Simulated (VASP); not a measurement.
# CdO2 (P1) in VASP: convergence with ENCUT

Aim: find how far ENCUT must go before the results for CdO2 settle, at r2SCAN. This setting moves, with any that are tied to it; all else stays.

Everything below comes from runs of VASP 6.6.1. Logs are shortened: lines on timing, memory, paths and dates and some standing lists are left out, and cuts for length are marked.

### 1 The cell of the first run

The typed cell holds 3 atoms: a = 3.476 Å, b = 3.476 Å, c = 4.148 Å, α = 90.00°, β = 90.00°, γ = 120.00°.

The cell comes from a database or a generator and needn't be the stable form of this composition.

The cell isn't the ideal one: atoms moved at random, drawn with an rms of 0.02 Å.

### 2 With ENCUT 200 eV

File INCAR:

```
PREC = Accurate
ENCUT = 200
EDIFF = 1E-7
ISMEAR = 0
SIGMA = 0.02
LREAL = False
LASPH = True
NELM = 80
ALGO = Normal
ISIF = 2
LWAVE = False
LCHARG = False
METAGGA = R2SCAN
LMIXTAU = True
NBANDS = 19
```

File KPOINTS:

```
Automatic mesh
0
Gamma
  7 7 5
```

File POSCAR:

```
CdO2
1.0
    3.4762295762      0.0000000000      0.0000000000
   -1.7381147881      3.0105031223      0.0000000000
    0.0000000000      0.0000000000      4.1480760000
Cd O
1 2
Direct
   -0.0032590000      0.0031760000      0.0053540000
    0.3369490000      0.6663040000      0.2464500000
    0.6622160000      0.3275500000      0.7591750000
```

Potentials or basis: VASP PAW PBE potentials, release 64 (Cd, O_s).

On the command line:

```console
$ cat potpaw_PBE.64/Cd/POTCAR potpaw_PBE.64/O_s/POTCAR > POTCAR
$ mpirun -np 1 vasp_std > vasp.out
```

Run time: 35 s. Hardware: 1 thread of Intel Xeon 6975P-C (Granite Rapids), shared host; peak memory 0.13 GiB.

Results:

```yaml
Free_energy: -30.7418 eV
Largest_force: 0.374 eV/Å
Band_gap_on_the_k_mesh: none (metal or under the smearing width)
```

### 3 With ENCUT 250 eV

INCAR: that of step 2 with these lines changed.

```diff
@@ -1,3 +1,3 @@
 PREC = Accurate
-ENCUT = 200
+ENCUT = 250
 EDIFF = 1E-7
```

KPOINTS is that of step 2.

POSCAR is that of step 2.

Potentials or basis: VASP PAW PBE potentials, release 64 (Cd, O_s).

On the command line:

```console
$ cat potpaw_PBE.64/Cd/POTCAR potpaw_PBE.64/O_s/POTCAR > POTCAR
$ mpirun -np 1 vasp_std > vasp.out
```

Run time: 67 s. Hardware: 1 thread of Intel Xeon 6975P-C (Granite Rapids), shared host; peak memory 0.14 GiB.

What came out:

| Item | Value |
| --- | --- |
| Free energy | -31.7378 eV |
| Largest force | 0.293 eV/Å |
| Band gap on the k mesh | none (metal or under the smearing width) |

### 4 With ENCUT 300 eV

INCAR: that of step 3 with these lines changed.

```diff
@@ -1,3 +1,3 @@
 PREC = Accurate
-ENCUT = 250
+ENCUT = 300
 EDIFF = 1E-7
```

KPOINTS is that of step 3.

POSCAR is that of step 3.

On the command line:

```console
$ cat potpaw_PBE.64/Cd/POTCAR potpaw_PBE.64/O_s/POTCAR > POTCAR
$ mpirun -np 1 vasp_std > vasp.out
```

Wall time 79 s (1 thread of Intel Xeon 6975P-C (Granite Rapids), shared host); peak memory 0.16 GiB.

What came out:

```
Free energy            : -31.7172 eV
Largest force          : 0.295 eV/Å
Band gap on the k mesh : none (metal or under the smearing width)
```

### 5 With ENCUT 350 eV

INCAR: that of step 4 with these lines changed.

```diff
@@ -1,3 +1,3 @@
 PREC = Accurate
-ENCUT = 300
+ENCUT = 350
 EDIFF = 1E-7
```

KPOINTS is that of step 4.

POSCAR is that of step 4.

On the command line:

```console
$ cat potpaw_PBE.64/Cd/POTCAR potpaw_PBE.64/O_s/POTCAR > POTCAR
$ mpirun -np 1 vasp_std > vasp.out
```

Run time: 99 s. Hardware: 1 thread of Intel Xeon 6975P-C (Granite Rapids), shared host; peak memory 0.18 GiB.

Results:

| Quantity | Value |
| --- | --- |
| Free energy | -31.7089 eV |
| Pressure | -8.7 GPa |
| Largest force | 0.294 eV/Å |
| Band gap on the k mesh | none (metal or under the smearing width) |

### 6 With ENCUT 400 eV

INCAR: that of step 5 with these lines changed.

```diff
@@ -1,3 +1,3 @@
 PREC = Accurate
-ENCUT = 350
+ENCUT = 400
 EDIFF = 1E-7
```

KPOINTS is that of step 5.

POSCAR is that of step 5.

Potentials or basis: VASP PAW PBE potentials, release 64 (Cd, O_s).

On the command line:

```console
$ cat potpaw_PBE.64/Cd/POTCAR potpaw_PBE.64/O_s/POTCAR > POTCAR
$ mpirun -np 1 vasp_std > vasp.out
```

It took 1.7 min on 1 thread of Intel Xeon 6975P-C (Granite Rapids), shared host; peak memory 0.19 GiB.

Results:

- Free energy: -31.7152 eV
- Pressure: -8.8 GPa
- Largest force: 0.293 eV/Å
- Band gap on the k mesh: none (metal or under the smearing width)

### 7 With ENCUT 450 eV

INCAR: that of step 6 with these lines changed.

```diff
@@ -1,3 +1,3 @@
 PREC = Accurate
-ENCUT = 400
+ENCUT = 450
 EDIFF = 1E-7
```

KPOINTS is that of step 6.

POSCAR is that of step 6.

On the command line:

```console
$ cat potpaw_PBE.64/Cd/POTCAR potpaw_PBE.64/O_s/POTCAR > POTCAR
$ mpirun -np 1 vasp_std > vasp.out
```

Run time: 1.8 min. Hardware: 1 thread of Intel Xeon 6975P-C (Granite Rapids), shared host; peak memory 0.2 GiB.

What came out:

```yaml
Free_energy: -31.7243 eV
Pressure: -8.6 GPa
Largest_force: 0.294 eV/Å
Band_gap_on_the_k_mesh: none (metal or under the smearing width)
```

### 8 With ENCUT 500 eV

INCAR: that of step 7 with these lines changed.

```diff
@@ -1,3 +1,3 @@
 PREC = Accurate
-ENCUT = 450
+ENCUT = 500
 EDIFF = 1E-7
```

KPOINTS is that of step 7.

POSCAR is that of step 7.

On the command line:

```console
$ cat potpaw_PBE.64/Cd/POTCAR potpaw_PBE.64/O_s/POTCAR > POTCAR
$ mpirun -np 1 vasp_std > vasp.out
```

It took 3.4 min on 1 thread of Intel Xeon 6975P-C (Granite Rapids), shared host; peak memory 0.23 GiB.

What came out:

```
Free energy            : -31.7301 eV
Pressure               : -8.3 GPa
Largest force          : 0.294 eV/Å
Band gap on the k mesh : none (metal or under the smearing width)
```

### 9 With ENCUT 600 eV

INCAR: that of step 8 with these lines changed.

```diff
@@ -1,3 +1,3 @@
 PREC = Accurate
-ENCUT = 500
+ENCUT = 600
 EDIFF = 1E-7
```

KPOINTS is that of step 8.

POSCAR is that of step 8.

Potentials or basis: VASP PAW PBE potentials, release 64 (Cd, O_s).

On the command line:

```console
$ cat potpaw_PBE.64/Cd/POTCAR potpaw_PBE.64/O_s/POTCAR > POTCAR
$ mpirun -np 1 vasp_std > vasp.out
```

Wall time 4 min (1 thread of Intel Xeon 6975P-C (Granite Rapids), shared host); peak memory 0.25 GiB.

Results:

- Free energy: -31.7336 eV
- Pressure: -8.2 GPa
- Largest force: 0.294 eV/Å
- Band gap on the k mesh: none (metal or under the smearing width)

### 10 With ENCUT 800 eV

INCAR: that of step 9 with these lines changed.

```diff
@@ -1,3 +1,3 @@
 PREC = Accurate
-ENCUT = 600
+ENCUT = 800
 EDIFF = 1E-7
```

KPOINTS is that of step 9.

POSCAR is that of step 9.

Potentials or basis: VASP PAW PBE potentials, release 64 (Cd, O_s).

On the command line:

```console
$ cat potpaw_PBE.64/Cd/POTCAR potpaw_PBE.64/O_s/POTCAR > POTCAR
$ mpirun -np 1 vasp_std > vasp.out
```

OUTCAR:

```text
PREC = Accurate
   ENCUT = 800
   EDIFF = 1E-7
   ISMEAR = 0
   LREAL = False
   LASPH = True
   NELM = 80
   ISIF = 2
   METAGGA = R2SCAN

 ion  position               nearest neighbor table
   1  0.997  0.003  0.005-   2 2.22   3 2.23   2 2.23   3 2.25   2 2.27   3 2.28
   2  0.337  0.666  0.246-   1 2.22   1 2.23   1 2.27
   3  0.662  0.328  0.759-   1 2.23   1 2.25   1 2.28

  LATTYP: Found a hexagonal cell.
 ALAT       =     3.4762295762
 C/A-ratio  =     1.1932687152

  Lattice vectors:

 A1 = (   3.4762295762,   0.0000000000,   0.0000000000)
 A2 = (  -1.7381147881,   3.0105031223,   0.0000000000)
 A3 = (   0.0000000000,   0.0000000000,   4.1480760000)

Analysis of symmetry for initial positions (statically):
=====================================================================
 Subroutine PRICEL returns:
 Original cell was already a primitive cell.

 Routine SETGRP: Setting up the symmetry group for a
 hexagonal supercell.

 Subroutine GETGRP returns: Found  1 space group operations
 (whereof  1 operations were pure point group operations)
 out of a pool of 24 trial point group operations.

The static configuration has the point symmetry C_1 .

Analysis of symmetry for dynamics (positions and initial velocities):
=====================================================================
 Subroutine PRICEL returns:
 Original cell was already a primitive cell.

 Routine SETGRP: Setting up the symmetry group for a
 hexagonal supercell.

 Subroutine GETGRP returns: Found  1 space group operations
 (whereof  1 operations were pure point group operations)
 out of a pool of 24 trial point group operations.

The dynamic configuration has the point symmetry C_1 .

 Subroutine INISYM returns: Found  1 space group operations
 (whereof  1 operations are pure point group operations),
 and found     1 'primitive' translations

----------------------------------------------------------------------------------------

                                     Primitive cell

  volume of cell :      43.4104

  direct lattice vectors                    reciprocal lattice vectors
     3.476229576  0.000000000  0.000000000     0.287667997  0.166085196  0.000000000
    -1.738114788  3.010503122  0.000000000     0.000000000  0.332170391  0.000000000
     0.000000000  0.000000000  4.148076000     0.000000000  0.000000000  0.241075622

  length of vectors
     3.476229576  3.476229576  4.148076000     0.332170391  0.332170391  0.241075622

  position of ions in fractional coordinates (direct lattice)
     0.996741000  0.003176000  0.005354000
     0.336949000  0.666304000  0.246450000
     0.662216000  0.327550000  0.759175000

  ion indices of the primitive-cell ions
   primitive index   ion index
                 1           1
                 2           2
                 3           3

----------------------------------------------------------------------------------------

 KPOINTS: Automatic mesh

Automatic generation of k-mesh.
 Grid dimensions read from file:
 generate k-points for:    7    7    5

 Generating k-lattice:

  Cartesian coordinates                     Fractional coordinates (reciprocal lattice)
     0.041095428  0.023726457  0.000000000     0.142857143  0.000000000  0.000000000
     0.000000000  0.047452913  0.000000000     0.000000000  0.142857143  0.000000000
     0.000000000  0.000000000  0.048215124     0.000000000  0.000000000  0.200000000

  Length of vectors
     0.047452913  0.047452913  0.048215124

  Shift w.r.t. Gamma in fractional coordinates (k-lattice)
     0.000000000  0.000000000  0.000000000

 Subroutine IBZKPT returns following result:
 ===========================================

 Found    123 irreducible k-points:

 Following reciprocal coordinates:
            Coordinates               Weight
  0.000000  0.000000  0.000000      1.000000
  0.142857  0.000000  0.000000      2.000000
  0.000000  0.142857  0.000000      2.000000
 -0.142857  0.142857  0.000000      2.000000
  0.285714  0.000000  0.000000      2.000000
  0.000000  0.285714  0.000000      2.000000
[... 16 lines left out ...]
  0.285714  0.285714  0.000000      2.000000
 -0.285714 -0.428571  0.000000      2.000000
 [... further k-points ...]
   k-points           NKPTS =    123   k-points in BZ     NKDIM =    123   number of bands    NBANDS=     19
   number of dos      NEDOS =    301   number of ions     NIONS =      3
   total plane-waves  NPLWV =  40960
   dimension x,y,z NGX =    32 NGY =   32 NGZ =   40
   dimension x,y,z NGXF=    64 NGYF=   64 NGZF=   80
   ions per type =               1   2
   NGX,Y,Z   is equivalent  to a cutoff of  15.30, 15.30, 16.03 a.u.
   NGXF,Y,Z  is equivalent  to a cutoff of  30.61, 30.61, 32.06 a.u.
 SYSTEM =  unknown system
   PREC   = accura    normal or accurate (medium, high low for compatibility)
   ISTART =      0    job   : 0-new  1-cont  2-samecut
   ICHARG =      2    charge: 1-file 2-atom 10-const
   ISPIN  =      1    spin polarized calculation?
   LNONCOLLINEAR =      F non collinear calculations
   LSORBIT =      F    spin-orbit coupling
   LASPH  =      T    aspherical Exc in radial PAW
   ENCUT  =  800.0 eV  58.80 Ry    7.67 a.u.   8.02  8.02  9.57*2*pi/ulx,y,z
   NELM   =     80;   NELMIN=  2; NELMDL= -5     # of ELM steps
   EDIFF  = 0.1E-06   stopping-criterion for ELM
   LREAL  =      F    real-space projection
   EDIFFG = 0.1E-05   stopping-criterion for IOM
   NSW    =      0    number of steps for IOM
   IBRION =     -1    ionic relax: 0-MD 1-quasi-New 2-CG
   NFREE  =      0    steps in history (QN), initial steepest desc. (CG)
   ISIF   =      2    stress and relaxation
   ISYM   =      2    0-nonsym 1-usesym 2-fastsym
   POTIM  = 0.5000    time-step for ionic-motion
   TEBEG  =    0.0;   TEEND  =   0.0 temperature during run
   PSTRESS=    0.0 pullay stress
   NELECT =      24.0000    total number of electrons
   NUPDOWN=      -1.0000    fix difference up-down
   EMIN   =  10.00;   EMAX   =-10.00  energy-range for DOS
   EFERMI =   0.00;   METHOD = LEGACY
   ISMEAR =     0;   SIGMA  =   0.02  broadening in eV -4-tet -1-fermi 0-gaus
   EFERMI_NEDOS =   21; number of points for ismear=-14 and -15
   IALGO  =     38    algorithm
   IMIX   =      4    mixing-type and parameters
     AMIX     =   0.40;   BMIX     =  1.00
     AMIX_MAG =   1.60;   BMIX_MAG =  1.00
  volume/ion in A,a.u.               =      14.47        97.65
  Fermi-wavevector in a.u.,A,eV,Ry     =   1.343632  2.539097 24.563255  1.805348
  Thomas-Fermi vector in A             =   2.471691
   LORBIT       =      0    0 simple, 1 ext, 2 COOP (PROOUT), +10 PAW based schemes
   METAGGA = R2SCAN    functional components
   LHFCALC =     F    Hartree Fock is set to
   AEXX    =    0.0000 exact exchange contribution
   IVDW    =     0    specifies the selected vdW correction
   LEPSILON=     F    determine dielectric tensor
   LRPA    =     F    only Hartree local field effects (RPA)
 non-spin polarized calculation
 Gauss-broadening in eV      SIGMA  =   0.02
  energy-cutoff  :      800.00
  volume of cell :       43.41
 maximum number of plane-waves:      2240
   NGX = 17   NGY = 17   NGZ = 19

 number of electron      24.0000002 magnetization

 Free energy of the ion-electron system (eV)
  ---------------------------------------------------
  ext. energy  EPLUGINS =         0.00000000
  ---------------------------------------------------
  free energy    TOTEN  =       -31.73530403 eV

  energy without entropy =      -31.73317340  energy(sigma->0) =      -31.73423871

 E-fermi :  -0.6826     XC(G=0): -10.7547

 val. band max:       -0.6848622276   @ k =   0.2857   0.4286   0.2000
 cond. band min:      -0.6813642114   @ k =  -0.2857  -0.4286   0.2000
 fundamental gap:      0.0034980163
 Fermi energy:        -0.6825716154

 k-point     1 :       0.0000    0.0000    0.0000
  band No.  band energies     occupation
      1     -18.8528      2.00000
      2     -17.4855      2.00000
      3      -8.1277      2.00000
      4      -8.0980      2.00000
      5      -7.7522      2.00000
      6      -7.1550      2.00000
[... 11 lines left out ...]
     18      14.8037      0.00000
     19      18.4438      0.00000
[... 485 lines left out ...]
 k-point    24 :      -0.2857   -0.4286    0.0000
  band No.  band energies     occupation
      1     -18.1129      2.00000
      2     -17.9800      2.00000
      3      -7.5630      2.00000
      4      -7.4758      2.00000
      5      -7.2532      2.00000
      6      -7.0835      2.00000
[... 11 lines left out ...]
     18      13.5830      0.00000
     19      16.3414      0.00000

 [... further k-points ...]

------------------------ aborting loop because EDIFF is reached ----------------------------------------

  FORCE on cell =-STRESS in cart. coord.  units (eV):
  Direction    XX          YY          ZZ          XY          YZ          ZX
  --------------------------------------------------------------------------------------
  -------------------------------------------------------------------------------------
  Total       -2.2165940     -2.1098141     -2.2671797     -0.0407449      0.0233506      0.0154649
  in kB      -81.8092673    -77.8682717    -83.6762645     -1.5037971      0.8618174      0.5707731
  external PRESSURE =     -81.1179345 kB  Pullay stress =       0.0000000 kB

 VOLUME and BASIS-vectors are now :
 -----------------------------------------------------------------------------
  energy-cutoff  :      800.00
  volume of cell :       43.41
      direct lattice vectors                 reciprocal lattice vectors
     3.476229576  0.000000000  0.000000000     0.287667997  0.166085196  0.000000000
    -1.738114788  3.010503122  0.000000000     0.000000000  0.332170391  0.000000000
     0.000000000  0.000000000  4.148076000     0.000000000  0.000000000  0.241075622

 POSITION                                       TOTAL-FORCE (eV/Angst)
 -----------------------------------------------------------------------------------
      3.45938      0.00956      0.02221         0.214360     -0.186953     -0.076012
      0.01320      2.00591      1.02229        -0.092275      0.111559     -0.041393
      1.73270      0.98609      3.14912        -0.122085      0.075394      0.117405
 -----------------------------------------------------------------------------------
    total drift:                               -0.000109     -0.000004     -0.000011

  FREE ENERGIE OF THE ION-ELECTRON SYSTEM (eV)
  ---------------------------------------------------
  free  energy   TOTEN  =       -31.7353040300 eV

  energy  without entropy=      -31.7331733975  energy(sigma->0) =      -31.73423871
```

Run time: 4.8 min. Hardware: 1 thread of Intel Xeon 6975P-C (Granite Rapids), shared host; peak memory 0.33 GiB.

Results:

```yaml
Free_energy: -31.7353 eV
Pressure: -8.1 GPa
Largest_force: 0.294 eV/Å
Band_gap_on_the_k_mesh: none (metal or under the smearing width)
```

### 11 Summary

```csv
ENCUT,"energy less the tightest run, at zero smearing (meV/atom)",largest force (eV/Å),SCF cycles,CPU time (s),peak memory (GiB)
200 eV,331.08,0.374,20,35,0.13
250 eV,-0.84,0.293,19,66,0.14
300 eV,6.02,0.295,20,78,0.16
350 eV,8.81,0.294,21,99,0.18
400 eV,6.70,0.293,20,100,0.19
450 eV,3.65,0.294,20,110,0.2
500 eV,1.73,0.294,20,200,0.23
600 eV,0.58,0.294,20,240,0.25
800 eV,0.00,0.294,20,280,0.33
```

Against the tightest run, the energy stays within 1 meV/atom from 600 eV on; the largest force stays within 0.005 eV/Å from 250 eV on. The tightest run that finished is the yardstick and may itself not be fully converged.

Caveats: the PAW data sets were made with another functional, which shifts forces and pressure a little.
